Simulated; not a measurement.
# NbN (P-6m2): one cell, many starting occupations (series 2), part 2 of 2

Task: map the metastable states of NbN (P-6m2) by varying the start. Cell and atoms stay fixed.

DFT r²SCAN without U, plane waves, PAW. The steps go on from the part before.

### Step 5. Random orbitals: fully mixed, one electron fewer

File input.yaml:

```yaml
crystal:
  lattice:
    - [2.93999649, 0.0, 0.0]
    - [-1.46999825, 2.54611165, 0.0]
    - [0.0, 0.0, 2.7899986]
  atoms:
    - { symbol: Nb, position: [0.0, 0.0, 0.5], spin: 1.0 }
    - { symbol: "N", position: [0.6666666667, 0.3333333333, 0.0] }
basis:
  ecutwfc: 500
  ecutrho_ratio: 4
kpoints:
  mp_grid: { grid: [7, 7, 7] }
hamiltonian:
  xc: r2scan
  hubbard:
    sites:
      - { site: 0, l: d, u_eff: 0.0, starting_ns: [{ spin: up, occupation_matrix: s0up }, { spin: down, occupation_matrix: s0down }] }
    occupation_matrices:
      s0up:
        matrix:
          - [0.15681, 0.15481, -0.0396, -0.28082, -0.08281]
          - [0.15481, 0.19518, -0.04481, -0.31777, -0.0937]
          - [-0.0396, -0.04481, 0.03146, 0.08129, 0.02397]
          - [-0.28082, -0.31777, 0.08129, 0.59642, 0.16997]
          - [-0.08281, -0.0937, 0.02397, 0.16997, 0.07012]
      s0down:
        matrix:
          - [0.02, 0.0, 0.0, 0.0, 0.0]
          - [0.0, 0.02, 0.0, 0.0, 0.0]
          - [0.0, 0.0, 0.02, 0.0, 0.0]
          - [0.0, 0.0, 0.0, 0.02, 0.0]
          - [0.0, 0.0, 0.0, 0.0, 0.02]
    ns_hold: { iters: 12 }
scf:
  occupations: { method: gaussian, width: 0.05 }
  lower_state_search: "off"
  max_iter: 150
output:
  forces: true
  stress: true
  eigenvalues: true
  populations: true
  hubbard: { sites: [{ site: 0, l: d }] }
magnetization:
  spin_polarized: true
```

The typed matrices are held for 12 cycles.

Launch:

```
$ dft run input.yaml --threads 2 --pin off --max-ram 3072MiB --backend cpu --events-out ev --progress --plain --runs-dir out
```

The program printed, cut to the lines that bear on the results:

```text
Warning: crystal.symmetry: narrowed to the stabiliser of the occupation matrices — unitary ops 12 → 1; lowered by the specified shell (site 0, l: d); largest admitted image defect 2.2e-16, smallest excluded 3.4e-1 — at a splitting's scale: the group the occupation matrices' own texture admits
Warning: RAYON_NUM_THREADS=2 ignored (pool sized by the plan → 2); use --threads N
Nb: projections on atomic orbitals take those of the free atom [Ar 3d10] 4s2 4p6 4d4 5s1, of charge +0.00 (hamiltonian.pseudopotentials.projection_atoms); the dataset's partial waves leave at most 4.9e-6 of an orbital's norm unspanned inside its sphere
N: projections on atomic orbitals take those of the free atom [He] 2s2 2p3, of charge +0.00 (hamiltonian.pseudopotentials.projection_atoms); the dataset's partial waves leave at most 9.3e-9 of an orbital's norm unspanned inside its sphere
[...]
Pseudopotentials: kind: paw
Pseudopotential: Nb, paw, valence charge 13, recommended cutoff 500 eV (meta_gga), Nb.paw
Pseudopotential: N, paw, valence charge 5, recommended cutoff 500 eV (meta_gga), N.paw
Functional definition: r2SCAN
[...]
Crystal: 2 atoms, lattice volume = 20.885 Å³
Basis set: ecut = 500 eV, 527 PW (Γ), exchange–correlation on 96×96×96 points (64 copies of the dense FFT grid, shifted against one another)
[...]
WARN: the starting moments were not kept: the SCF closed with an absolute magnetisation of 3.3e-6 μB, where they sum to 1 μB in size (1 site). That is at most 0.1 of that sum. Measured as dr2_m measures the in/out step, that magnetisation stands 3.1e-12 eV from none, at or under the [...]
WARN: hamiltonian.hubbard: on 2 of 2 specified blocks the occupation matrix of this SCF's result fails the test of the specified filling. At site 0 ↑ (sites count from 0 in the list of atoms of the cell that this SCF solves) the least filled combination of the orbitals specified full has [...]
  atom   2  N      0.00000011     0.00000035    -0.00000002
[...]
--- Stress (GPa, compression-positive) ---
        8.922509       0.000001       0.000004
        0.000001       8.922491       0.000004
        0.000004       0.000004      28.505607
  P = ⅓ Tr σ = 15.4502 GPa (154.502 kbar)
--- Band table (eV; the first three rows and the last of 344) ---
  k-point 0 ↑: bands = ["-37.4264", "-12.2820", "-12.1697", "-12.1697", "2.0098", "15.0780", "15.0780", "15.7716", "17.5043", "23.6147", "23.6147", "23.6872", "23.8174", "23.8174"]
[...]
Occupation matrices written to <dir>
--- Löwdin populations: 2 sites ---
  site symbol       q [e]    m [muB]
     0     Nb     12.2968     0.0000
     1      N      5.6288    -0.0000
  spilling = 0.004134 (of n_electrons = 18.000000)
--- Occupation matrices: 1 shell (run DFT+U table (all-electron-ortho-atomic); ε = 2.00e-2, provisional) ---
  Nb0 d_4D: site group D3h (-6m2)
  Nb0 d_4D up     Tr n = 1.9578  λ = 0.293 0.293 0.432 0.432 0.509  [2× xz 0.50 E''(1.00) | 2× x2-y2 0.50 E'(1.00) | z2 1.00 A1'(1.00)]
  Nb0 d_4D dn     Tr n = 1.9578  λ = 0.293 0.293 0.432 0.432 0.509  [2× xz 0.50 E''(1.00) | 2× x2-y2 0.50 E'(1.00) | z2 1.00 A1'(1.00)]
  specified occupation → Nb0 d_4D up: matrix, ‖Δ‖_F = 0.9369, Tr Δ = -0.9079, displaced = 1.0133, d_λ = 0.8369; orbital distance = 1.3084
  specified occupation → Nb0 d_4D dn: matrix, ‖Δ‖_F = 0.8526, Tr Δ = -1.8578, displaced = 0.9289, d_λ = 0.8526; orbital distance = 0.0000
  Tr n, λ and their labels are of the run-group-symmetrised matrices; stabiliser: 24 of 24 elements of G0×{1,Θ} (closed), max defect 1.9e-6 at τ = 4.2e-3
```

It took 53 s on 2 threads of Arm Neoverse V1, shared host; peak memory 0.5 GiB.

It ends with no gap, pressure 15.5 GPa, no moment over 0.05 μB in any sphere, largest force component 0.00 eV/Å, 1 symmetry operation imposed. The program reports that the typed filling wasn't kept.

The shells' filling, with natural orbitals sorted by occupation:

```
         shell  channel  electrons  over 0.8  0.2 to 0.8  under 0.2
Nb 4d (atom 1)       up       1.96         0           5          0
Nb 4d (atom 1)     down       1.96         0           5          0
```

### Step 6. Random orbitals: drawn by pairs, first filling

Edit input.yaml of step 5 so:

```diff
@@ -6,3 +6,3 @@
   atoms:
-    - { symbol: Nb, position: [0.0, 0.0, 0.5], spin: 1.0 }
+    - { symbol: Nb, position: [0.0, 0.0, 0.5], spin: 2.0 }
     - { symbol: "N", position: [0.6666666667, 0.3333333333, 0.0] }
@@ -21,7 +21,7 @@
         matrix:
-          - [0.15681, 0.15481, -0.0396, -0.28082, -0.08281]
-          - [0.15481, 0.19518, -0.04481, -0.31777, -0.0937]
-          - [-0.0396, -0.04481, 0.03146, 0.08129, 0.02397]
-          - [-0.28082, -0.31777, 0.08129, 0.59642, 0.16997]
-          - [-0.08281, -0.0937, 0.02397, 0.16997, 0.07012]
+          - [0.25587, -0.41042, 0.0, 0.0, 0.0]
+          - [-0.41042, 0.73413, 0.0, 0.0, 0.0]
+          - [0.0, 0.0, 0.02, 0.0, 0.0]
+          - [0.0, 0.0, 0.0, 0.495, -0.475]
+          - [0.0, 0.0, 0.0, -0.475, 0.495]
       s0down:
@@ -33,3 +33,3 @@
           - [0.0, 0.0, 0.0, 0.0, 0.02]
-    ns_hold: { iters: 12 }
+    ns_hold: until_converged
 scf:
```

The typed matrices are held until the SCF converges, then released.

Launch:

```
$ dft run input.yaml --threads 2 --pin off --max-ram 3072MiB --backend cpu --events-out ev --progress --plain --runs-dir out
```

The program printed, cut to the lines that bear on the results:

```text
Warning: crystal.symmetry: narrowed to the stabiliser of the occupation matrices — unitary ops 12 → 1; lowered by the specified shell (site 0, l: d); largest admitted image defect 2.2e-16, smallest excluded 5.4e-1 — at a splitting's scale: the group the occupation matrices' own texture admits
Warning: RAYON_NUM_THREADS=2 ignored (pool sized by the plan → 2); use --threads N
Nb: projections on atomic orbitals take those of the free atom [Ar 3d10] 4s2 4p6 4d4 5s1, of charge +0.00 (hamiltonian.pseudopotentials.projection_atoms); the dataset's partial waves leave at most 4.9e-6 of an orbital's norm unspanned inside its sphere
N: projections on atomic orbitals take those of the free atom [He] 2s2 2p3, of charge +0.00 (hamiltonian.pseudopotentials.projection_atoms); the dataset's partial waves leave at most 9.3e-9 of an orbital's norm unspanned inside its sphere
[...]
Pseudopotentials: kind: paw
Pseudopotential: Nb, paw, valence charge 13, recommended cutoff 500 eV (meta_gga), Nb.paw
Pseudopotential: N, paw, valence charge 5, recommended cutoff 500 eV (meta_gga), N.paw
Functional definition: r2SCAN
[...]
Crystal: 2 atoms, lattice volume = 20.885 Å³
Basis set: ecut = 500 eV, 527 PW (Γ), exchange–correlation on 96×96×96 points (64 copies of the dense FFT grid, shifted against one another)
[...]
WARN: the starting moments were not kept: the SCF closed with an absolute magnetisation of 3.6e-6 μB, where they sum to 2 μB in size (1 site). That is at most 0.1 of that sum. Measured as dr2_m measures the in/out step, that magnetisation stands 3.4e-12 eV from none, at or under the [...]
WARN: hamiltonian.hubbard: on 2 of 2 specified blocks the occupation matrix of this SCF's result fails the test of the specified filling. At site 0 ↑ (sites count from 0 in the list of atoms of the cell that this SCF solves) the least filled combination of the orbitals specified full has [...]
  atom   2  N      0.00000029     0.00000007    -0.00000023
[...]
--- Stress (GPa, compression-positive) ---
        8.922500      -0.000001      -0.000006
       -0.000001       8.922496       0.000000
       -0.000005       0.000000      28.505602
  P = ⅓ Tr σ = 15.4502 GPa (154.502 kbar)
--- Band table (eV; the first three rows and the last of 344) ---
  k-point 0 ↑: bands = ["-37.4264", "-12.2820", "-12.1697", "-12.1697", "2.0098", "15.0780", "15.0780", "15.7716", "17.5043", "23.6147", "23.6147", "23.6872", "23.8174", "23.8174"]
[...]
Occupation matrices written to <dir>
--- Löwdin populations: 2 sites ---
  site symbol       q [e]    m [muB]
     0     Nb     12.2968     0.0000
     1      N      5.6288    -0.0000
  spilling = 0.004134 (of n_electrons = 18.000000)
--- Occupation matrices: 1 shell (run DFT+U table (all-electron-ortho-atomic); ε = 2.00e-2, provisional) ---
  Nb0 d_4D: site group D3h (-6m2)
  Nb0 d_4D up     Tr n = 1.9578  λ = 0.293 0.293 0.432 0.432 0.509  [2× xz 0.50 E''(1.00) | 2× x2-y2 0.50 E'(1.00) | z2 1.00 A1'(1.00)]
  Nb0 d_4D dn     Tr n = 1.9578  λ = 0.293 0.293 0.432 0.432 0.509  [2× xz 0.50 E''(1.00) | 2× x2-y2 0.50 E'(1.00) | z2 1.00 A1'(1.00)]
  specified occupation → Nb0 d_4D up: matrix, ‖Δ‖_F = 1.0627, Tr Δ = +0.0422, displaced = 1.1490, d_λ = 0.9059; orbital distance = 1.4154
  specified occupation → Nb0 d_4D dn: matrix, ‖Δ‖_F = 0.8526, Tr Δ = -1.8578, displaced = 0.9289, d_λ = 0.8526; orbital distance = 0.0000
  Tr n, λ and their labels are of the run-group-symmetrised matrices; stabiliser: 24 of 24 elements of G0×{1,Θ} (closed), max defect 2.8e-6 at τ = 4.2e-3
```

Wall time 63 s (2 threads of Arm Neoverse V1, shared host); peak memory 0.5 GiB.

Result: no gap, pressure 15.5 GPa, no moment over 0.05 μB in any sphere, largest force component 0.00 eV/Å, 1 symmetry operation imposed. The program reports that the typed filling wasn't kept.

How the shells are filled (orbitals counted by the eigenvalues of the occupation matrices):

```csv
shell,channel,electrons,over 0.8,0.2 to 0.8,under 0.2
Nb 4d (atom 1),up,1.96,0,5,0
Nb 4d (atom 1),down,1.96,0,5,0
```

### Step 7. The states in order of energy

The summary covers parts 1 to 2.

Energies count from the lowest free state and have the smearing extrapolated to zero.

| start | energy (meV/atom) | gap (eV) | pressure (GPa) | largest moment (μB) | SCF cycles | time |
| --- | --- | --- | --- | --- | --- | --- |
| from atoms, symmetry kept, no search (earlier series) | 0.0 | metal | 15.5 | 0.00 | 17 | 8.2 s |
| random orbitals: single harmonics, first filling | 0.0 | metal | 15.5 | 0.00 | 29 | 25 s |
| random orbitals: fully mixed, first filling | 0.0 | metal | 15.5 | 0.00 | 30 | 61 s |
| random orbitals: single harmonics, second filling | 0.0 | metal | 15.5 | 0.00 | 29 | 24 s |
| random orbitals: fully mixed, one electron fewer | 0.0 | metal | 15.5 | 0.00 | 29 | 53 s |
| random orbitals: drawn by pairs, first filling | 0.0 | metal | 15.5 | 0.00 | 30 | 63 s |

The 6 free runs end within about 1 meV/atom of each other. The lowest state found need not be the ground state, and the geometry wasn't relaxed for any of them.
